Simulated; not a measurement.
The system is CuAu3.

```
CELL_PARAMETERS angstrom
3.98000 0.00000 0.00000
0.00000 3.98000 0.00000
0.00000 0.00000 3.98000
ATOMIC_POSITIONS crystal
Au 0.50000 0.50000 0.00000
Au 0.50000 0.00000 0.50000
Au 0.00000 0.50000 0.50000
Cu 0.00000 0.00000 0.00000
```

* Program: an electronic-structure code
* Task: single point
* Functional: PBE
* Potentials or basis: all-electron LAPW, scalar-relativistic
* Cutoff: 263 eV (chosen from the basis error)
* Basis error allowed: 0.001 eV/atom
* k mesh: 7 × 7 × 7
* Occupations: fermi-dirac, width 0.05 eV
* Spin: no spin polarisation

On this cell: pressure 7.8 GPa; largest force zero by symmetry; band gap on the k mesh none (metal or under the smearing width).

The same run follows on a disturbed copy (atoms moved at random, drawn with an rms of 0.05 Å):

```xyz
4
Lattice="3.9800 0.0000 0.0000 0.0000 3.9800 0.0000 0.0000 0.0000 3.9800" Properties=species:S:1:pos:R:3 pbc="T T T"
Au    2.0776    1.9893   -0.0131
Au    1.9556   -0.0263    1.9586
Au    0.0194    1.9762    1.9259
Cu    0.0041    0.0183    0.0332
```

Q: What does the disturbed cell give?

A: The energy (extrapolated to zero smearing) moves by +12.6 meV/atom; pressure 8.4 GPa; largest force 0.681 eV/Å; band gap on the k mesh none (metal or under the smearing width).

Forces on the atoms (eV/Å):
```
Au  -0.467 -0.098 -0.486
Au   0.268  0.210  0.306
Au   0.111 -0.022  0.514
Cu   0.088 -0.090 -0.335
```

Stress tensor (GPa, compression positive):
```
 8.38 -0.12  0.46
-0.12  8.39  0.13
 0.46  0.13  8.38
```

Cost: of two timed runs behind this (PBE single point; inputs of 4 atoms), the shorter took 29 s of wall time and the longer 8.9 min, on 2 threads of Arm Neoverse V1. Launch command: `dft run input.yaml --threads 2 --pin off --max-ram 6144MiB --backend cpu --events-out ev --progress --plain --runs-dir out`. The hosts were shared with other jobs. The program was a development build.
